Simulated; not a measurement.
# CuO (Tenorite) (C2/c): notebook, part 2 of 2

## (4) Relaxation of cell and atoms, r2SCAN+U

input.yaml reads:

```yaml
crystal:
  lattice:
    - [2.34185, -1.7113, 0.0]
    - [2.34185, 1.7113, 0.0]
    - [-0.8500274268, 0.0, 5.0578693947]
  atoms:
    - { symbol: Cu, position: [0.5, 0.0, 0.5] }
    - { symbol: Cu, position: [0.0, 0.5, 0.0] }
    - { symbol: O, position: [0.4184, 0.5816, 0.75] }
    - { symbol: O, position: [0.5816, 0.4184, 0.25] }
hamiltonian:
  xc: r2scan
  pseudopotentials: { kind: paw }
  hubbard: { sites: [{ species: Cu, l: d, u_eff: 6.0 }] }
kpoints:
  mp_grid: { grid: [10, 10, 5] }
scf:
  occupations: { method: fermi_dirac, width: 0.05 }
output:
  forces: true
  stress: true
  eigenvalues: true
  write_density: true
  write_potential: true
  elf: true
  volumetric_format: npy
relax:
  f_tol: 0.01
  max_steps: 40
  cell: { stress_tol: 0.05 }
```

Potentials or basis: built-in PAW.

Started as:

```
dft run input.yaml --threads 2 --pin off --max-ram 5632MiB --backend cpu --events-out ev --progress --plain --runs-dir out
```

Log:

```text
Warning: RAYON_NUM_THREADS=2 ignored (pool sized by the plan → 2); use --threads N
Cu: projections on atomic orbitals take those of the free atom [Ne] 3s2 3p6 3d10 4s1, of charge +0.00 (hamiltonian.pseudopotentials.projection_atoms); the dataset's partial waves leave at most 2.0e-6 of an orbital's norm unspanned inside its sphere
O: projections on atomic orbitals take those of the free atom [He] 2s2 2p4, of charge +0.00 (hamiltonian.pseudopotentials.projection_atoms); the dataset's partial waves leave at most 1.9e-8 of an orbital's norm unspanned inside its sphere
Engine: dft, aarch64-unknown-linux-gnu
Pseudopotentials: kind: paw
Pseudopotential: Cu, paw, valence charge 19, recommended cutoff 500 eV (meta_gga), Cu.paw
Pseudopotential: O, paw, valence charge 6, recommended cutoff 500 eV (meta_gga), O.paw
Functional definition: r2SCAN
  parameter k0 = 0.174
  parameter k1 = 0.065
  parameter a1 = 4.9479
  exchange = r2scan_x(k0 = k0, k1 = k1, a1 = a1)
  correlation = r2scan_c
Crystal: 4 atoms, lattice volume = 40.540 Å³
Basis set: ecut = 500 eV, 1031 PW (Γ), exchange–correlation on 96×96×160 points (64 copies of the dense FFT grid, shifted against one another)
Bands: 30, of which v1, the nominal top of the filled ones, is band 25 counted from 1 (24 counted from 0)
Symmetry: 4 space group operations
Space group: C2/c (ITA 15), of the structure as read, at distance tolerance 3.4e-5 Å
k-points: 141 of 500
Non-local potential: Cu, projectors of the file, l = 0: 3, l = 1: 2, l = 2: 3, l = 3: 1
Non-local potential: O, projectors of the file, l = 0: 2, l = 1: 2, l = 2: 1
PAW form: soft (Blöchl's): semilocal exchange-correlation on the pseudo side does not see the compensation charge
PAW frozen core: Cu, regenerated for the run's functional (the file was generated under x = pbe(κ = 0.804, μ = 0.2195149727645171), c = pbe(β = 0.06672455060314922))
PAW frozen core: O, regenerated for the run's functional (the file was generated under x = pbe(κ = 0.804, μ = 0.2195149727645171), c = pbe(β = 0.06672455060314922))
PAW one-centre angular grid: Cu, 590 points (default); XC on 160 Gauss nodes
PAW one-centre angular grid: O, 302 points (default); XC on 160 Gauss nodes
Initial density: superposition of atomic densities (chi_scale 0.1, normalization cell, long waves of neutral atoms under a Hubbard term (reshape's long-wave potential 0.00 eV rms, cloud 1.98 Å wide))
Initial wavefunctions: pseudopotential atomic-orbital guess
Functional: x = r2scan, c = r2scan; τ floored in thin density (d = 2e-4 eV/Å³)
SCF iter   1: F=—  HF=-14394.364643 eV  |F-HF|=—  |Δ(HF+E_count)|=         —  Δρ=1.03e-1  dr2=2.87e0  dr2_τ=9.94e-3  ethr=3.10e-3  ⟨swp⟩=4.9  Hψ=14328  notcnv=0
[... 295 lines left out ...]
  E_vpaw       = -1066.061161  (= ΣTr[D̂ρ^β])
  E_aug_tail   = 0.002424  (compensation charges beyond the density's cutoff)
  E_vtau       = 30.460898  (kinetic-family band-sum trace: ∫τ·v_τ [+ j·A + Jᵃ·Aᵃ] dr)
  E_ewald      = -6512.814019
  E_core_change = -0.666098  (= ΣΔE_core)
  E_smearing   = -0.019724  (= −TS)
  E_closure    = 0.000000  (closes the sum)
  Σ components = -14394.611223   (vs F -14394.611223, Δ=0.00e0)
--- Forces (eV/Å), atoms counted from 1 ---
  atom   1  Cu     0.00000000     0.00000000     0.00000000
  atom   2  Cu    -0.00000000     0.00000000     0.00000000
  atom   3  O      0.00000000     0.00033039    -0.00000000
  atom   4  O      0.00000000    -0.00033039     0.00000000
  max |Σ_I F_I| component: 7.83e-28 eV/Å
--- Stress (GPa, compression-positive) ---
       -0.014646      -0.000000       0.006408
       -0.000000      -0.000155      -0.000000
        0.006409      -0.000000      -0.005342
  P = ⅓ Tr σ = -0.0067 GPa (-0.067 kbar)
--- Band table (eV; the first three rows and the last of 141) ---
  k-point 0: bands = ["-105.0997", "-105.0986", "-61.0317", "-61.0316", "-61.0262", "-61.0200", "-60.7591", "-60.7591", "-10.4351", "-9.1032", "1.6437", "4.2086", "4.2211", "4.8589", "5.0666", "5.3424", "5.9200", "6.0129", "6.1125", "6.1232", "7.0114", "7.0144", "7.1025", "7.9143", "10.9521", "10.9741", "12.3645", "17.4137", "18.6037", "24.8799"]
  k-point 1: bands = ["-105.0995", "-105.0986", "-61.0317", "-61.0316", "-61.0256", "-61.0206", "-60.7591", "-60.7591", "-10.3266", "-9.2545", "1.9955", "4.2788", "4.2895", "4.7179", "5.0965", "5.2706", "5.7370", "5.7417", "5.9292", "6.0048", "7.0379", "7.4535", "7.4582", "7.5133", "10.7902", "10.8092", "12.8904", "16.3825", "19.9495", "24.9911"]
  k-point 2: bands = ["-105.0990", "-105.0987", "-61.0316", "-61.0316", "-61.0241", "-61.0222", "-60.7591", "-60.7591", "-10.0273", "-9.6210", "2.9145", "4.0142", "4.4429", "4.4487", "5.1456", "5.1892", "5.3109", "5.3170", "5.9523", "5.9812", "6.9334", "7.0190", "8.0001", "8.0044", "10.4830", "10.4917", "13.9612", "15.1366", "22.0287", "24.2223"]
  k-point 140: bands = ["-105.0975", "-105.0975", "-61.0445", "-61.0436", "-61.0208", "-61.0207", "-60.7692", "-60.7687", "-9.1636", "-9.0802", "3.3961", "3.4097", "4.1351", "4.1431", "4.6383", "4.6867", "5.2040", "5.4748", "6.0092", "6.0099", "7.2738", "7.2841", "7.7692", "7.7804", "9.2544", "10.2230", "14.6230", "15.9716", "22.0523", "22.1661"]
Occupation matrices written to <dir>
--- Relaxed structure (17 steps of the walk, 15 accepted, 3 SCFs on fresh bases) ---
  F+E_penalty+E_count = -14394.61122298 eV   max|allowed force component| = 3.304e-4 eV/Å   (the final SCF, on the basis selected at the relaxed cell)
  cell:  # Å, volume = 43.7020 Å³
    - [2.0626929990521865, -2.051573419951468, 0.13370642812575015]
    - [2.0626929990521865, 2.051573419951468, 0.13370642812575015]
    - [-0.45992526061482075, 1.6848392685114028e-17, 5.13374780971847]
  atoms:
    - { symbol: Cu, position: [0.5, 1.3877787807814457e-17, 0.5000000000000002] }
    - { symbol: Cu, position: [1.929879867024198e-17, 0.5, 1.734723475976807e-18] }
    - { symbol: O, position: [0.4925511568792654, 0.5074488431207348, 0.7500000000000003] }
    - { symbol: O, position: [0.5074488431207347, 0.4925511568792653, 0.2500000000000001] }
```

Wall time 4.6 min (2 threads of Arm Neoverse V2, shared host); peak memory 0.69 GiB.

What came out:

- Free energy: -14394.6112 eV
- Relaxed volume: 10.93 Å³/atom
- Relaxed cell: a = 2.912 Å, b = 2.912 Å, c = 5.154 Å, α = 91.00°, β = 91.00°, γ = 89.57°
- Space group after relaxing (to 0.05 Å): C2/c (No. 15)
- Energy gained by relaxing: 8.8 meV/atom
- Ionic steps: 18
- Pressure after relaxing: 0.0 GPa
- Band gap on the k mesh: none (metal or under the smearing width)

Step by step:
| step | energy change (eV) | largest force (eV/Å) | volume (Å³) |
| --- | --- | --- | --- |
| 1 | 0.0000 | 0.1397 | 40.54 |
| 2 | -0.0067 | 0.1248 | 40.94 |
| 3 | -0.0174 | 0.0032 | 41.79 |
| 4 | -0.0211 | 0.0164 | 42.20 |
| 5 | -0.0259 | 0.0285 | 42.67 |
| 6 | -0.0273 | 0.0018 | 42.90 |
| 7 | -0.0273 | 0.0002 | 43.02 |
| 8 | -0.0273 | 0.0002 | 43.05 |
| 9 | -0.0273 | 0.0000 | 43.07 |
| 10 | -0.0323 | 0.0000 | 43.07 |
| 11 | -0.0332 | 0.0051 | 43.36 |
| 12 | -0.0339 | 0.0133 | 43.70 |
| 13 | -0.0341 | 0.0009 | 43.64 |
| 14 | -0.0342 | 0.0001 | 43.64 |
| 15 | -0.0351 | 0.0002 | 43.64 |
| 16 | -0.0351 | 0.0027 | 43.72 |
| 17 | -0.0352 | 0.0003 | 43.70 |
| 18 | -0.0352 | 0.0003 | 43.70 |

Final structure:
```
CELL_PARAMETERS angstrom
2.06269 -2.05157 0.13371
2.06269 2.05157 0.13371
-0.45993 0.00000 5.13375
ATOMIC_POSITIONS crystal
Cu 0.50000 0.00000 0.50000
Cu 0.00000 0.50000 0.00000
O 0.49255 0.50745 0.75000
O 0.50745 0.49255 0.25000
```

Eigenvalues of the final occupation matrices:
| site | spin | trace | eigenvalues |
| --- | --- | --- | --- |
| site 1 | 1 | 4.76 | 0.79 0.97 0.99 1.00 1.00 |
| site 2 | 1 | 4.76 | 0.79 0.97 0.99 1.00 1.00 |

Caveat: the plane-wave basis is chosen anew once the cell has moved, so the energies of steps on either side of that aren't comparable; the run has no spin polarisation; U without spin polarisation on a metal has little footing; the PAW data sets come from PBE, with cores solved anew for the run's functional, which leaves a small shift of forces and pressure.

## (5) Relaxation of cell and atoms, r2SCAN+U

Changes to input.yaml since step 4:

```diff
@@ -13,3 +13,3 @@
   pseudopotentials: { kind: paw }
-  hubbard: { sites: [{ species: Cu, l: d, u_eff: 6.0 }] }
+  hubbard: { sites: [{ species: Cu, l: d, u_eff: 8.0 }] }
 kpoints:
@@ -22,6 +22,2 @@
   eigenvalues: true
-  write_density: true
-  write_potential: true
-  elf: true
-  volumetric_format: npy
 relax:
```

Started as:

```
dft run input.yaml --threads 2 --pin off --max-ram 5632MiB --backend cpu --events-out ev --progress --plain --runs-dir out
```

Run time: 3.2 min. Hardware: 2 threads of Arm Neoverse V2, shared host; peak memory 0.7 GiB.

It converged, with:

```
Free energy                            : -14393.8356 eV
Relaxed volume                         : 10.83 Å³/atom
Relaxed cell                           : a = 2.922 Å, b = 2.922 Å, c = 5.152 Å, α = 94.65°, β = 94.65°, γ = 82.34°
Space group after relaxing (to 0.05 Å) : C2/c (No. 15)
Energy gained by relaxing              : 6.0 meV/atom
Ionic steps                            : 14
Pressure after relaxing                : 0.0 GPa
Band gap on the k mesh                 : none (metal or under the smearing width)
```

Step by step:
| step | energy change (eV) | largest force (eV/Å) | volume (Å³) |
| --- | --- | --- | --- |
| 1 | 0.0000 | 0.0913 | 40.54 |
| 2 | -0.0083 | 0.0895 | 41.07 |
| 3 | -0.0149 | 0.0419 | 41.86 |
| 4 | -0.0173 | 0.0398 | 42.13 |
| 5 | -0.0196 | 0.0307 | 42.61 |
| 6 | -0.0200 | 0.0027 | 42.79 |
| 7 | -0.0200 | 0.0001 | 42.85 |
| 8 | -0.0200 | 0.0003 | 42.88 |
| 9 | -0.0233 | 0.0002 | 42.88 |
| 10 | -0.0234 | 0.0032 | 43.18 |
| 11 | -0.0236 | 0.0006 | 43.20 |
| 12 | -0.0235 | 0.0016 | 43.31 |
| 13 | -0.0235 | 0.0004 | 43.34 |
| 14 | -0.0240 | 0.0004 | 43.34 |

Final structure:
```
Cu O
1.0
     2.19868   -1.92339    0.05426
     2.19868    1.92339    0.05426
    -0.68087    0.00000    5.10702
Cu O
2 2
Cartesian
  0.7589 -0.9617 2.5806
  1.0993 0.9617 0.0271
  1.6880 0.1460 3.8845
  2.0285 -0.1460 1.3310
```

Levels at points of the mesh, in eV from the Fermi level:
| k point | band 22 | band 23 | band 24 | band 25 | band 26 | band 27 | band 28 | band 29 |
| --- | --- | --- | --- | --- | --- | --- | --- | --- |
| (0.00, 0.00, 0.00) | -2.97 | -2.92 | -2.12 | 0.50 | 0.88 | 2.37 | 7.30 | 8.80 |
| (0.00, -0.50, 0.00) | -3.08 | -2.90 | -1.98 | 0.27 | 0.52 | 5.34 | 7.31 | 7.80 |
| (-0.50, -0.50, 0.00) | -3.73 | -2.46 | -2.36 | -1.81 | 1.27 | 3.64 | 8.87 | 9.82 |

Eigenvalues of the final occupation matrices:
```tsv
site	spin	trace	eigenvalues
site 1	1	4.78	0.81 0.98 1.00 1.00 1.00
site 2	1	4.78	0.81 0.98 1.00 1.00 1.00
```

Caveat: the plane-wave basis is chosen anew once the cell has moved, so the energies of steps on either side of that aren't comparable; the run has no spin polarisation; U without spin polarisation on a metal has little footing; the PAW data sets come from PBE, with cores solved anew for the run's functional, which leaves a small shift of forces and pressure. Zero-point motion and thermal expansion aren't in these numbers.

## (6) Summary

```tsv
U	gap on the mesh (eV)	pressure (GPa)	relaxed volume (Å³/atom)
Cu d U = 4 eV	none	0.0	10.85
Cu d U = 5 eV	none	0.0	10.88
Cu d U = 6 eV	none	0.0	10.93
Cu d U = 8 eV	none	0.0	10.83
```

Alike in all rows: task relaxation of cell and atoms; level r2SCAN+U; potentials or basis built-in PAW; no spin polarisation; cell relaxed; k mesh 10 × 10 × 5; cutoff (eV) 500; smearing fermi-dirac 0.05 eV.

Caveats: the plane-wave basis is chosen anew once the cell has moved, so the energies of steps on either side of that aren't comparable; the run has no spin polarisation; U without spin polarisation on a metal has little footing; the PAW data sets come from PBE, with cores solved anew for the run's functional, which leaves a small shift of forces and pressure.

Absolute energies hang on the potentials; compare differences alone.
